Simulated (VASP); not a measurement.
# MgZnO2 (P3m1) in VASP: notebook, part 2 of 2

VASP 6.6.1. Earlier steps stand in the parts before.

## (4) Single point, PBE (strain -0.050 along x and y, +0.050 along z, atoms carried along)

INCAR

```
SYSTEM = MgZnO2
PREC = Accurate ; ENCUT = 520
EDIFF = 1E-6 ; ISMEAR = 0
SIGMA = 0.05 ; LREAL = .FALSE.
LASPH = .TRUE. ; NELM = 100
ALGO = Fast ; ISIF = 2
LWAVE = .FALSE. ; LCHARG = .FALSE.
GGA = PE ; NBANDS = 21
```

KPOINTS

```
regular mesh
0
G
  9 9 6
  0 0 0
```

POSCAR

```
MgZnO2
1.0
    3.1404161518      0.0000000000      0.0000000000
   -1.5702080759      2.7196801660      0.0000000000
    0.0000000000      0.0000000000      5.4695550000
Mg Zn O
1 1 2
Direct
    0.3333333333      0.6666666667      0.4967400000
    0.6666666667      0.3333333333      0.0031840000
    0.3333333333      0.6666666667      0.8827320000
    0.6666666667      0.3333333333      0.3893440000
```

Potentials or basis: VASP PAW PBE potentials, release 64 (Mg, Zn, O).

The run is started by

```
cat potpaw_PBE.64/Mg/POTCAR potpaw_PBE.64/Zn/POTCAR potpaw_PBE.64/O/POTCAR > POTCAR
mpirun -np 1 vasp_std > vasp.out
```

OUTCAR:

```text
SYSTEM = MgZnO2
   PREC = Accurate
   ENCUT = 520
   EDIFF = 1E-6
   ISMEAR = 0
   LREAL = .FALSE.
   LASPH = .TRUE.
   NELM = 100
   ISIF = 2
   GGA = PE

 ion  position               nearest neighbor table
   1  0.333  0.667  0.497-   4 1.91   4 1.91   4 1.91   3 2.11   2 3.25   2 3.25   2 3.25   2 3.31
                             2 3.31   2 3.31
   2  0.667  0.333  0.003-   3 1.93   3 1.93   3 1.93   4 2.11   1 3.25   1 3.25   1 3.25   1 3.31
                             1 3.31   1 3.31
   3  0.333  0.667  0.883-   2 1.93   2 1.93   2 1.93   1 2.11
   4  0.667  0.333  0.389-   1 1.91   1 1.91   1 1.91   2 2.11

  LATTYP: Found a hexagonal cell.
 ALAT       =     3.1404161518
 C/A-ratio  =     1.7416656696

  Lattice vectors:

 A1 = (   3.1404161518,   0.0000000000,   0.0000000000)
 A2 = (  -1.5702080759,   2.7196801660,   0.0000000000)
 A3 = (   0.0000000000,   0.0000000000,   5.4695550000)

Analysis of symmetry for initial positions (statically):
=====================================================================
 Subroutine PRICEL returns:
 Original cell was already a primitive cell.

 Routine SETGRP: Setting up the symmetry group for a
 hexagonal supercell.

 Subroutine GETGRP returns: Found  6 space group operations
 (whereof  6 operations were pure point group operations)
 out of a pool of 24 trial point group operations.

The static configuration has the point symmetry C_3v.

Analysis of symmetry for dynamics (positions and initial velocities):
=====================================================================
 Subroutine PRICEL returns:
 Original cell was already a primitive cell.

 Routine SETGRP: Setting up the symmetry group for a
 hexagonal supercell.

 Subroutine GETGRP returns: Found  6 space group operations
 (whereof  6 operations were pure point group operations)
 out of a pool of 24 trial point group operations.

The dynamic configuration has the point symmetry C_3v.

[... 122 lines left out ...]
     AMIX_MAG =   1.60;   BMIX_MAG =  1.00
  volume/ion in A,a.u.               =      11.68        78.81
  Fermi-wavevector in a.u.,A,eV,Ry     =   1.346626  2.544754 24.672820  1.813401
  Thomas-Fermi vector in A             =   2.474442
   LORBIT       =      0    0 simple, 1 ext, 2 COOP (PROOUT), +10 PAW based schemes
   GGA     = PE    functional components
   LHFCALC =     F    Hartree Fock is set to
   AEXX    =    0.0000 exact exchange contribution
   IVDW    =     0    specifies the selected vdW correction
   LEPSILON=     F    determine dielectric tensor
   LRPA    =     F    only Hartree local field effects (RPA)
 non-spin polarized calculation
 RMM-DIIS sequential band-by-band and
 Gauss-broadening in eV      SIGMA  =   0.05
  energy-cutoff  :      520.00
  volume of cell :       46.72
 maximum number of plane-waves:      1275
   NGX = 11   NGY = 11   NGZ = 21

 number of electron      25.9999978 magnetization

 Free energy of the ion-electron system (eV)
  ---------------------------------------------------
  ext. energy  EPLUGINS =         0.00000000
  ---------------------------------------------------
  free energy    TOTEN  =       -20.44290783 eV

  energy without entropy =      -20.44290783  energy(sigma->0) =      -20.44290783

 E-fermi :   1.9699     XC(G=0): -10.3905

 val. band max:        1.6557671750   @ k =   0.0000   0.0000   0.0000
 cond. band min:       3.2612917261   @ k =   0.0000   0.0000   0.0000
 fundamental gap:      1.6055245510
 Fermi energy:         1.9698602668

 k-point     1 :       0.0000    0.0000    0.0000
  band No.  band energies     occupation
      1     -16.1364      2.00000
      2     -15.2512      2.00000
      3      -3.9241      2.00000
      4      -3.9241      2.00000
      5      -3.7737      2.00000
      6      -2.8366      2.00000
[... 565 lines left out ...]
     20      15.2548      0.00000
     21      17.1322      0.00000

 [... further k-points ...]

------------------------ aborting loop because EDIFF is reached ----------------------------------------

  FORCE on cell =-STRESS in cart. coord.  units (eV):
  Direction    XX          YY          ZZ          XY          YZ          ZX
  --------------------------------------------------------------------------------------
  -------------------------------------------------------------------------------------
  Total        4.8836980      4.8836980     -1.6751925     -0.0000000      0.0000000      0.0000000
  in kB      167.4951943    167.4951944    -57.4537354     -0.0000000      0.0000000      0.0000000
  external PRESSURE =      92.5122178 kB  Pullay stress =       0.0000000 kB

 VOLUME and BASIS-vectors are now :
 -----------------------------------------------------------------------------
  energy-cutoff  :      520.00
  volume of cell :       46.72
      direct lattice vectors                 reciprocal lattice vectors
     3.140416152  0.000000000  0.000000000     0.318429135  0.183845147  0.000000000
    -1.570208076  2.719680166  0.000000000     0.000000000  0.367690294  0.000000000
     0.000000000  0.000000000  5.469555000     0.000000000  0.000000000  0.182830230

 POSITION                                       TOTAL-FORCE (eV/Angst)
 -----------------------------------------------------------------------------------
     -0.00000      1.81312      2.71695        -0.000000      0.000000      0.715878
      1.57021      0.90656      0.01742         0.000000     -0.000000      0.870046
     -0.00000      1.81312      4.82815        -0.000000      0.000000     -0.920475
      1.57021      0.90656      2.12954         0.000000      0.000000     -0.665450
 -----------------------------------------------------------------------------------
    total drift:                               -0.000001      0.000001     -0.000915

  FREE ENERGIE OF THE ION-ELECTRON SYSTEM (eV)
  ---------------------------------------------------
  free  energy   TOTEN  =       -20.4429078317 eV

  energy  without entropy=      -20.4429078317  energy(sigma->0) =      -20.44290783
```

OSZICAR:

```text
N       E                     dE             d eps       ncg     rms          rms(c)
DAV:   1     0.200275356682E+03    0.20028E+03   -0.12950E+04  2609   0.150E+03
DAV:   2    -0.430172465335E+01   -0.20458E+03   -0.19021E+03  2761   0.350E+02
DAV:   3    -0.242239282152E+02   -0.19922E+02   -0.19736E+02  3073   0.111E+02
DAV:   4    -0.245119359614E+02   -0.28801E+00   -0.28786E+00  2927   0.139E+01
DAV:   5    -0.245137409756E+02   -0.18050E-02   -0.18050E-02  2979   0.116E+00    0.136E+01
RMM:   6    -0.205107002164E+02    0.40030E+01   -0.98257E+00  2976   0.193E+01    0.884E+00
RMM:   7    -0.204801507198E+02    0.30549E-01   -0.84947E-01  3160   0.893E+00    0.365E+00
RMM:   8    -0.204469643683E+02    0.33186E-01   -0.10823E-01  3317   0.287E+00    0.215E+00
RMM:   9    -0.204440243419E+02    0.29400E-02   -0.49066E-02  3320   0.239E+00    0.293E-01
RMM:  10    -0.204426249066E+02    0.13994E-02   -0.10823E-02  3392   0.719E-01    0.114E-01
RMM:  11    -0.204429150397E+02   -0.29013E-03   -0.18966E-03  3174   0.396E-01    0.786E-02
RMM:  12    -0.204428957258E+02    0.19314E-04   -0.41797E-04  3405   0.173E-01    0.251E-02
RMM:  13    -0.204429080700E+02   -0.12344E-04   -0.85442E-05  3239   0.591E-02    0.127E-02
RMM:  14    -0.204429078317E+02    0.23833E-06   -0.92439E-06  3165   0.235E-02
   1 F= -.20442908E+02 E0= -.20442908E+02  d E =-.126808E-20
```

stdout:

```text
POSCAR found type information on POSCAR MgZnO
 POSCAR found :  3 types and       4 ions
 scaLAPACK will be used
 LDA part: xc-table for (Slater+PW92), standard interpolation
 POSCAR, INCAR and KPOINTS ok, starting setup
 FFT: planning ... GRIDC
 FFT: planning ... GRID_SOFT
 FFT: planning ... GRID
 WAVECAR not read
 entering main loop
```

Run time: 20 s. Hardware: 1 thread of Intel Xeon 6975P-C (Granite Rapids), shared host; peak memory 0.2 GiB.

What came out:

* Free energy: -20.4429 eV
* Pressure: 9.3 GPa
* Largest force: 0.920 eV/Å
* Band gap on the k mesh: 1.61 eV, direct

Forces in eV/Å, atoms in the order of the input:
```
Mg   0.000  0.000  0.716
Zn   0.000  0.000  0.870
O    0.000  0.000 -0.920
O    0.000  0.000 -0.665
```

Levels at points of the mesh, in eV from the valence-band top:
| k point | band 11 | band 12 | band 13 | band 14 | band 15 | band 16 |
| --- | --- | --- | --- | --- | --- | --- |
| (0.00, 0.00, 0.00) | -0.61 | 0.00 | 0.00 | 1.61 | 7.01 | 8.08 |
| (0.00, 0.00, 0.50) | -1.32 | -0.02 | -0.02 | 3.65 | 4.82 | 10.51 |

Caveat: an odd mesh through Γ misses points on the zone boundary, where band edges often lie.

## (5) The runs side by side

```tsv
cell	gap on the mesh (eV)	pressure (GPa)	largest force (eV/Å)
strain +0.025 along x and y, +0.050 along z, atoms carried along	1.44	-9.9	0.16
strain +0.000 along x and y, -0.025 along z, atoms carried along	1.80	2.8	0.34
strain -0.050 along x and y, +0.050 along z, atoms carried along	1.61	9.3	0.92
```

Alike in all rows: task single point; level PBE; potentials or basis VASP PAW PBE potentials, release 64 (Mg, Zn, O); no spin polarisation; k mesh 9 × 9 × 6; cutoff (eV) 520; smearing gaussian 0.05 eV.

Caveats: an odd mesh through Γ misses points on the zone boundary, where band edges often lie.

Total energies depend on the potentials used, so only differences within one code and one set of settings carry meaning.
